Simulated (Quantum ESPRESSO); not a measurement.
# HgTe (Coloradoite) (F-43m) in Quantum ESPRESSO: notebook

The runs below take HgTe (Coloradoite) through single point, equation of state, with PW86PBE.

Everything below comes from runs of Quantum ESPRESSO 7.5. Logs are shortened: lines on timing, memory, paths and dates and some standing lists are left out, and cuts for length are marked.

### Step 1. The structure

Symmetry: F-43m, No. 216, cubic system. The conventional cell has a = 6.429 Å, b = 6.429 Å, c = 6.429 Å, α = 90.00°, β = 90.00°, γ = 90.00°. Hg (site symmetry -43m) is surrounded by 4 Te at 2.78 Å. Around Te (site symmetry -43m) lie 4 Hg at 2.78 Å.

### Step 2. Single point, PW86PBE, 31.22 Å³/atom

File pw.in:

```
&CONTROL
  calculation = 'scf'
  prefix = 'pwscf'
  outdir = './tmp'
  pseudo_dir = './pseudo'
  tprnfor = .true.
  tstress = .true.
  disk_io = 'nowf'
/
&SYSTEM
  ibrav = 0
  nat = 2
  ntyp = 2
  ecutwfc = 80
  nbnd = 26
  input_dft = 'pw86pbe'
  occupations = 'smearing'
  smearing = 'fd'
  degauss = 0.00367493
/
&ELECTRONS
  conv_thr = 4d-10
  electron_maxstep = 120
  mixing_beta = 0.5
/
ATOMIC_SPECIES
Hg   200.5920 Hg.upf
Te   127.6000 Te.upf
CELL_PARAMETERS angstrom
   0.0000000000    3.1488795465    3.1488795465
   3.1488795465    0.0000000000    3.1488795465
   3.1488795465    3.1488795465    0.0000000000
ATOMIC_POSITIONS crystal
Hg     0.0000000000    0.0000000000    0.0000000000
Te     0.7500000000    0.7500000000    0.7500000000
K_POINTS automatic
7 7 7 0 0 0
```

Potentials or basis: PseudoDojo 0.4.1 SR PBE standard.

Command:

```
$ OMP_NUM_THREADS=1 pw.x -in pw.in > pw.out
```

pw.out:

```text
This program is part of the open-source Quantum ESPRESSO suite
     for quantum simulation of materials; please cite
         "P. Giannozzi et al., J. Phys.:Condens. Matter 21 395502 (2009);
         "P. Giannozzi et al., J. Phys.:Condens. Matter 29 465901 (2017);
         "P. Giannozzi et al., J. Chem. Phys. 152 154105 (2020);
     in publications or presentations arising from this work. More details at

     IMPORTANT: XC functional enforced from input :
     Exchange-correlation= PW86PBE
                           (   1   4  21   4   0   0   0)
     Any further DFT definition will be discarded
     Please, verify this is what you really want

     Message from routine setup:
     using ibrav=0 with symmetry is DISCOURAGED, use correct ibrav instead

     G-vector sticks info
     --------------------
     sticks:   dense  smooth     PW     G-vecs:    dense   smooth      PW
     Sum        1555    1555    439                40821    40821    6231

     Using Slab Decomposition

     bravais-lattice index     =            0
     lattice parameter (alat)  =       8.4153  a.u.
     unit-cell volume          =     421.4002 (a.u.)^3
     number of atoms/cell      =            2
     number of atomic types    =            2
     number of electrons       =        36.00
     number of Kohn-Sham states=           26
     kinetic-energy cutoff     =      80.0000  Ry
     charge density cutoff     =     320.0000  Ry
     scf convergence threshold =      4.0E-10
     mixing beta               =       0.5000
     number of iterations used =            8  plain     mixing
     Exchange-correlation= PW86PBE
                           (   1   4  21   4   0   0   0)

     celldm(1)=   8.415306  celldm(2)=   0.000000  celldm(3)=   0.000000
     celldm(4)=   0.000000  celldm(5)=   0.000000  celldm(6)=   0.000000

     crystal axes: (cart. coord. in units of alat)
               a(1) = (   0.000000   0.707107   0.707107 )
               a(2) = (   0.707107   0.000000   0.707107 )
               a(3) = (   0.707107   0.707107   0.000000 )

     reciprocal axes: (cart. coord. in units 2 pi/alat)
               b(1) = ( -0.707107  0.707107  0.707107 )
               b(2) = (  0.707107 -0.707107  0.707107 )
               b(3) = (  0.707107  0.707107 -0.707107 )

     PseudoPot. # 1 for Hg read from file:
     Hg.upf
     Pseudo is Norm-conserving + core correction, Zval = 20.0
     Generated using ONCVPSP code by D. R. Hamann
     Using radial grid of 1262 points,  7 beta functions with:
                l(1) =   0
                l(2) =   0
                l(3) =   1
                l(4) =   1
                l(5) =   2
                l(6) =   2
                l(7) =   3

     PseudoPot. # 2 for Te read from file:
     Te.upf
     Pseudo is Norm-conserving + core correction, Zval = 16.0
     Generated using ONCVPSP code by D. R. Hamann
     Using radial grid of 1294 points,  6 beta functions with:
                l(1) =   0
                l(2) =   0
                l(3) =   1
                l(4) =   1
                l(5) =   2
                l(6) =   2

     atomic species   valence    mass     pseudopotential
     Hg               20.00   200.59200     Hg( 1.00)
     Te               16.00   127.60000     Te( 1.00)

     24 Sym. Ops. (no inversion) found

   Cartesian axes

     site n.     atom                  positions (alat units)
         1        Hg     tau(   1) = (   0.0000000   0.0000000   0.0000000  )
         2        Te     tau(   2) = (   1.0606602   1.0606602   1.0606602  )

     number of k points=    20  Fermi-Dirac smearing, width (Ry)=  0.0037
                       cart. coord. in units 2pi/alat
        k(    1) = (   0.0000000   0.0000000   0.0000000), wk =   0.0058309
        k(    2) = (   0.1010153   0.1010153  -0.1010153), wk =   0.0466472
        k(    3) = (   0.2020305   0.2020305  -0.2020305), wk =   0.0466472
        k(    4) = (   0.3030458   0.3030458  -0.3030458), wk =   0.0466472
        k(    5) = (   0.2020305   0.0000000  -0.0000000), wk =   0.0349854
        k(    6) = (   0.3030458   0.1010153  -0.1010153), wk =   0.1399417
[... 12 lines left out ...]
        k(   19) = (  -0.1010153  -0.5050763   0.7071068), wk =   0.1399417
        k(   20) = (  -0.0000000  -0.4040610   0.6060915), wk =   0.1399417

     Dense  grid:    40821 G-vectors     FFT dimensions: (  48,  48,  48)

     Initial potential from superposition of free atoms

     starting charge      35.9997, renormalised to      36.0000
     Starting wfcs are   19 randomized atomic wfcs +    7 random wfcs

     Self-consistent Calculation

     iteration #  1     ecut=    80.00 Ry     beta= 0.50
     Davidson diagonalization with overlap
     ethr =  1.00E-02,  avg # of iterations =  6.0

     Threshold (ethr) on eigenvalues was too large:
     Diagonalizing with lowered threshold

     Davidson diagonalization with overlap
     ethr =  1.40E-04,  avg # of iterations =  4.7

     total energy              =    -543.11084996 Ry
     estimated scf accuracy    <       0.05059554 Ry

     iteration #  2     ecut=    80.00 Ry     beta= 0.50
     Davidson diagonalization with overlap
     ethr =  1.41E-04,  avg # of iterations =  2.1

     total energy              =    -543.12447824 Ry
     estimated scf accuracy    <       0.00689312 Ry

     iteration #  3     ecut=    80.00 Ry     beta= 0.50
     Davidson diagonalization with overlap
     ethr =  1.91E-05,  avg # of iterations =  2.2

     total energy              =    -543.12567001 Ry
     estimated scf accuracy    <       0.00066710 Ry

     iteration #  4     ecut=    80.00 Ry     beta= 0.50
     Davidson diagonalization with overlap
     ethr =  1.85E-06,  avg # of iterations =  3.6

     total energy              =    -543.12571565 Ry
     estimated scf accuracy    <       0.00002598 Ry

     iteration #  5     ecut=    80.00 Ry     beta= 0.50
     Davidson diagonalization with overlap
     ethr =  7.22E-08,  avg # of iterations =  2.0
[... 8 lines left out ...]
     total energy              =    -543.12571845 Ry
     estimated scf accuracy    <       0.00000005 Ry

     iteration #  7     ecut=    80.00 Ry     beta= 0.50
     Davidson diagonalization with overlap
     ethr =  1.41E-10,  avg # of iterations =  2.1

     total energy              =    -543.12571846 Ry
     estimated scf accuracy    <       0.00000001 Ry

     iteration #  8     ecut=    80.00 Ry     beta= 0.50
     Davidson diagonalization with overlap
     ethr =  3.60E-11,  avg # of iterations =  2.0

     total energy              =    -543.12571846 Ry
     estimated scf accuracy    <          5.1E-10 Ry

     iteration #  9     ecut=    80.00 Ry     beta= 0.50
     Davidson diagonalization with overlap
     ethr =  1.43E-12,  avg # of iterations =  2.0

     End of self-consistent calculation

          k = 0.0000 0.0000 0.0000 (  5029 PWs)   bands (ev):

  -105.1484 -53.4957 -53.4957 -53.4957 -26.8125 -26.8125 -26.8125 -26.8036
   -26.8036  -2.2475   2.5553   2.5553   2.5553   3.1826   3.1826   9.7776
    10.3605  10.3605  10.3605  14.4540  14.4540  14.4540  16.7893  20.1968
    20.2290  20.2292

          k = 0.1010 0.1010-0.1010 (  5065 PWs)   bands (ev):

  -105.1484 -53.4957 -53.4957 -53.4957 -26.8126 -26.8125 -26.8125 -26.8036
   -26.8036  -2.1315   2.5880   2.5880   2.5905   3.1792   3.1792   8.2452
    10.0972  10.0972  11.1596  14.4516  14.7834  14.7834  17.9611  19.0797
    19.0797  19.7437

          k = 0.2020 0.2020-0.2020 (  5063 PWs)   bands (ev):

  -105.1484 -53.4958 -53.4957 -53.4957 -26.8129 -26.8123 -26.8123 -26.8035
   -26.8035  -1.8535   2.6539   2.6539   2.7837   3.1842   3.1842   6.3184
     9.6014   9.6014  11.2104  15.2368  15.2368  15.6768  17.9117  19.0532
    19.0532  21.8651

          k = 0.3030 0.3030-0.3030 (  5090 PWs)   bands (ev):

  -105.1484 -53.4959 -53.4957 -53.4957 -26.8132 -26.8123 -26.8123 -26.8034
   -26.8034  -1.6118   2.6955   2.6955   3.2053   3.2053   3.3060   4.7135
     9.2590   9.2590  11.0646  15.3227  15.3227  16.9967  18.0681  20.1821
    20.1821  22.4427

          k = 0.2020 0.0000-0.0000 (  5065 PWs)   bands (ev):

  -105.1484 -53.4957 -53.4957 -53.4957 -26.8128 -26.8124 -26.8124 -26.8037
   -26.8035  -2.0924   2.5597   2.6200   2.6200   3.1585   3.1969   8.1966
     9.6800   9.6800  11.8317  13.5621  15.3286  15.3286  17.7537  18.5548
    20.3060  20.8187
[... 43 lines left out ...]
          k = 0.5051 0.1010-0.1010 (  5091 PWs)   bands (ev):

  -105.1484 -53.4958 -53.4957 -53.4957 -26.8135 -26.8121 -26.8121 -26.8037
   -26.8031  -1.5091   2.7053   2.8549   2.9061   3.2376   3.3246   5.3898
     7.8583   8.2471  12.4891  13.4627  16.6107  17.5345  19.1450  20.9855
    21.7732  22.5131

          k =-0.1010-0.5051 0.5051 (  5094 PWs)   bands (ev):

  -105.1484 -53.4958 -53.4958 -53.4957 -26.8133 -26.8124 -26.8121 -26.8036
   -26.8032  -1.4036   2.7478   2.8559   3.0654   3.2107   3.6907   4.5725
     7.1818   8.3738  12.5908  14.5887  16.8319  17.1018  18.6645  20.2478
    21.6110  22.9745

          k =-0.0000-0.4041 0.4041 (  5102 PWs)   bands (ev):

  -105.1484 -53.4958 -53.4958 -53.4957 -26.8130 -26.8126 -26.8122 -26.8034
   -26.8033  -1.4868   2.7444   2.7895   3.1263   3.1702   3.3978   5.0369
     7.1728   8.8821  12.6722  14.9682  16.3412  16.4982  18.9063  18.9155
    21.5466  22.6219

          k = 0.6061-0.0000 0.0000 (  5093 PWs)   bands (ev):

  -105.1484 -53.4959 -53.4957 -53.4957 -26.8138 -26.8120 -26.8120 -26.8038
   -26.8030  -1.3876   2.7000   2.9439   2.9439   3.2556   3.5064   4.8807
     7.8380   7.8380  12.1837  12.6982  18.4360  19.0573  19.0573  20.7442
    22.7013  22.7014

          k =-0.0000-0.6061 0.6061 (  5096 PWs)   bands (ev):

  -105.1484 -53.4959 -53.4958 -53.4957 -26.8137 -26.8121 -26.8120 -26.8037
   -26.8030  -1.3403   2.7379   2.9449   2.9815   3.2420   3.7914   4.4630
     7.3560   7.8894  12.3997  13.2606  17.9617  18.5954  19.2140  20.9047
    22.2784  22.5537

          k = 0.4041 0.2020 0.0000 (  5091 PWs)   bands (ev):

  -105.1484 -53.4958 -53.4957 -53.4957 -26.8132 -26.8123 -26.8122 -26.8036
   -26.8033  -1.6466   2.6943   2.7576   2.8788   3.1868   3.2410   5.8826
     7.9506   8.8983  12.7601  13.9860  15.4138  16.9807  18.3038  20.8281
    20.9542  21.5619

          k =-0.2020-0.4041 0.6061 (  5099 PWs)   bands (ev):

  -105.1484 -53.4958 -53.4958 -53.4957 -26.8131 -26.8125 -26.8121 -26.8035
   -26.8032  -1.4610   2.7541   2.7969   3.0840   3.1962   3.5074   4.8222
     7.4344   8.4729  12.9410  14.6077  15.6065  17.5623  18.5253  20.3945
    21.0778  22.3791

          k =-0.1010-0.5051 0.7071 (  5083 PWs)   bands (ev):

  -105.1484 -53.4959 -53.4958 -53.4957 -26.8135 -26.8123 -26.8120 -26.8036
   -26.8031  -1.3788   2.7641   2.8812   3.0015   3.2215   3.6380   4.7293
     7.4355   7.7839  12.9828  13.6267  16.4578  18.1361  19.3977  21.3383
    21.8289  22.5544

          k =-0.0000-0.4041 0.6061 (  5115 PWs)   bands (ev):

  -105.1484 -53.4958 -53.4958 -53.4957 -26.8132 -26.8126 -26.8120 -26.8035
   -26.8032  -1.3580   2.7870   2.8693   3.0989   3.1617   3.8319   4.4679
     7.0613   7.8788  13.2810  14.7208  16.0308  16.8847  19.3246  20.6663
    22.5217  22.7793

     the Fermi energy is    10.3983 ev

!    total energy              =    -543.12571846 Ry
     estimated scf accuracy    <          4.0E-11 Ry
     smearing contrib. (-TS)   =      -0.00004665 Ry
     internal energy E=F+TS    =    -543.12567181 Ry

     The total energy is F=E-TS. E is the sum of the following terms:
     one-electron contribution =    -302.19662548 Ry
     hartree contribution      =     159.70259132 Ry
     xc contribution           =    -104.78282313 Ry
     ewald contribution        =    -295.84881452 Ry

     convergence has been achieved in   9 iterations

     Forces acting on atoms (cartesian axes, Ry/au):

     atom    1 type  1   force =    -0.00000000   -0.00000000   -0.00000000
     atom    2 type  2   force =     0.00000000    0.00000000    0.00000000

     Total force =     0.000000     Total SCF correction =     0.000000

     Computing stress (Cartesian axis) and pressure

          total   stress  (Ry/bohr**3)                   (kbar)     P=      112.81
   0.00076687  -0.00000000   0.00000000          112.81       -0.00        0.00
  -0.00000000   0.00076687  -0.00000000           -0.00      112.81       -0.00
   0.00000000  -0.00000000   0.00076687            0.00       -0.00      112.81

=------------------------------------------------------------------------------=
   JOB DONE.
=------------------------------------------------------------------------------=
```

Wall time 43 s (1 thread of Arm Neoverse V1, shared host); peak memory 0.13 GiB.

What came out:

```yaml
Free_energy: -7389.6019 eV
Pressure: 11.3 GPa
Band_gap_on_the_k_mesh: none (metal or under the smearing width)
```

Caveat: the potentials were made for another functional, which shifts forces and pressure.

### Step 3. Single point, PW86PBE, 31.89 Å³/atom

pw.in: that of step 2 with these lines changed.

```diff
@@ -29,5 +29,5 @@
 CELL_PARAMETERS angstrom
-   0.0000000000    3.1488795465    3.1488795465
-   3.1488795465    0.0000000000    3.1488795465
-   3.1488795465    3.1488795465    0.0000000000
+   0.0000000000    3.1710554852    3.1710554852
+   3.1710554852    0.0000000000    3.1710554852
+   3.1710554852    3.1710554852    0.0000000000
 ATOMIC_POSITIONS crystal
```

Potentials or basis: PseudoDojo 0.4.1 SR PBE standard.

Command:

```
$ OMP_NUM_THREADS=1 pw.x -in pw.in > pw.out
```

Run time: 51 s. Hardware: 1 thread of Arm Neoverse V1, shared host; peak memory 0.13 GiB.

The run converged. Its results:

| Item | Value |
| --- | --- |
| Free energy | -7389.6889 eV |
| Pressure | 9.6 GPa |
| Band gap on the k mesh | none (metal or under the smearing width) |

Caveat: the potentials were made for another functional, which shifts forces and pressure.

### Step 4. Single point, PW86PBE, 32.55 Å³/atom

pw.in: that of step 3 with these lines changed.

```diff
@@ -29,5 +29,5 @@
 CELL_PARAMETERS angstrom
-   0.0000000000    3.1710554852    3.1710554852
-   3.1710554852    0.0000000000    3.1710554852
-   3.1710554852    3.1710554852    0.0000000000
+   0.0000000000    3.1929255244    3.1929255244
+   3.1929255244    0.0000000000    3.1929255244
+   3.1929255244    3.1929255244    0.0000000000
 ATOMIC_POSITIONS crystal
```

Command:

```
$ OMP_NUM_THREADS=1 pw.x -in pw.in > pw.out
```

Run time: 53 s. Hardware: 1 thread of Arm Neoverse V1, shared host; peak memory 0.14 GiB.

It converged, with:

```yaml
Free_energy: -7389.7631 eV
Pressure: 8.2 GPa
Band_gap_on_the_k_mesh: none (metal or under the smearing width)
```

Caveat: the potentials were made for another functional, which shifts forces and pressure.

### Step 5. Single point, PW86PBE, 33.22 Å³/atom

pw.in: that of step 4 with these lines changed.

```diff
@@ -29,5 +29,5 @@
 CELL_PARAMETERS angstrom
-   0.0000000000    3.1929255244    3.1929255244
-   3.1929255244    0.0000000000    3.1929255244
-   3.1929255244    3.1929255244    0.0000000000
+   0.0000000000    3.2145000000    3.2145000000
+   3.2145000000    0.0000000000    3.2145000000
+   3.2145000000    3.2145000000    0.0000000000
 ATOMIC_POSITIONS crystal
```

Command:

```
$ OMP_NUM_THREADS=1 pw.x -in pw.in > pw.out
```

Wall time 54 s (1 thread of Arm Neoverse V1, shared host); peak memory 0.14 GiB.

It converged, with:

- Free energy: -7389.8257 eV
- Pressure: 6.8 GPa
- Band gap on the k mesh: none (metal or under the smearing width)

Caveat: the potentials were made for another functional, which shifts forces and pressure.

### Step 6. Single point, PW86PBE, 33.88 Å³/atom

pw.in: that of step 5 with these lines changed.

```diff
@@ -29,5 +29,5 @@
 CELL_PARAMETERS angstrom
-   0.0000000000    3.2145000000    3.2145000000
-   3.2145000000    0.0000000000    3.2145000000
-   3.2145000000    3.2145000000    0.0000000000
+   0.0000000000    3.2357886999    3.2357886999
+   3.2357886999    0.0000000000    3.2357886999
+   3.2357886999    3.2357886999    0.0000000000
 ATOMIC_POSITIONS crystal
```

Potentials or basis: PseudoDojo 0.4.1 SR PBE standard.

Command:

```
$ OMP_NUM_THREADS=1 pw.x -in pw.in > pw.out
```

Run time: 54 s. Hardware: 1 thread of Arm Neoverse V1, shared host; peak memory 0.14 GiB.

Results (log left out):

* Free energy: -7389.8778 eV
* Pressure: 5.6 GPa
* Band gap on the k mesh: none (metal or under the smearing width)

Caveat: the potentials were made for another functional, which shifts forces and pressure.

### Step 7. Single point, PW86PBE, 34.54 Å³/atom

pw.in: that of step 6 with these lines changed.

```diff
@@ -29,5 +29,5 @@
 CELL_PARAMETERS angstrom
-   0.0000000000    3.2357886999    3.2357886999
-   3.2357886999    0.0000000000    3.2357886999
-   3.2357886999    3.2357886999    0.0000000000
+   0.0000000000    3.2568009036    3.2568009036
+   3.2568009036    0.0000000000    3.2568009036
+   3.2568009036    3.2568009036    0.0000000000
 ATOMIC_POSITIONS crystal
```

Command:

```
$ OMP_NUM_THREADS=1 pw.x -in pw.in > pw.out
```

Wall time 54 s (1 thread of Arm Neoverse V1, shared host); peak memory 0.14 GiB.

It converged, with:

- Free energy: -7389.9206 eV
- Pressure: 4.6 GPa
- Band gap on the k mesh: none (metal or under the smearing width)

Caveat: the potentials were made for another functional, which shifts forces and pressure.

### Step 8. Single point, PW86PBE, 35.21 Å³/atom

pw.in: that of step 7 with these lines changed.

```diff
@@ -29,5 +29,5 @@
 CELL_PARAMETERS angstrom
-   0.0000000000    3.2568009036    3.2568009036
-   3.2568009036    0.0000000000    3.2568009036
-   3.2568009036    3.2568009036    0.0000000000
+   0.0000000000    3.2775454177    3.2775454177
+   3.2775454177    0.0000000000    3.2775454177
+   3.2775454177    3.2775454177    0.0000000000
 ATOMIC_POSITIONS crystal
```

Command:

```
$ OMP_NUM_THREADS=1 pw.x -in pw.in > pw.out
```

Run time: 55 s. Hardware: 1 thread of Arm Neoverse V1, shared host; peak memory 0.14 GiB.

Results (log left out):

| Quantity | Value |
| --- | --- |
| Free energy | -7389.9550 eV |
| Pressure | 3.6 GPa |
| Band gap on the k mesh | none (metal or under the smearing width) |

Caveat: the potentials were made for another functional, which shifts forces and pressure.

### Step 9. Equation of state, PW86PBE

Potentials or basis: PseudoDojo 0.4.1 SR PBE standard.

No new run: the results of the series are fitted here.

What came out:

```
Equilibrium volume : 38.71 Å³/atom (rough: see the caveat)
Bulk modulus       : 30 GPa (rough)
```

Energy against volume, from the lowest point:
```tsv
volume (Å³/atom)	energy (meV/atom)
31.223	176.56
31.887	133.01
32.551	95.93
33.215	64.65
33.880	38.60
34.544	17.19
35.208	0.00
```

Caveat: the potentials were made for another functional, which shifts forces and pressure; the minimum lies near or beyond the end of the volumes run.
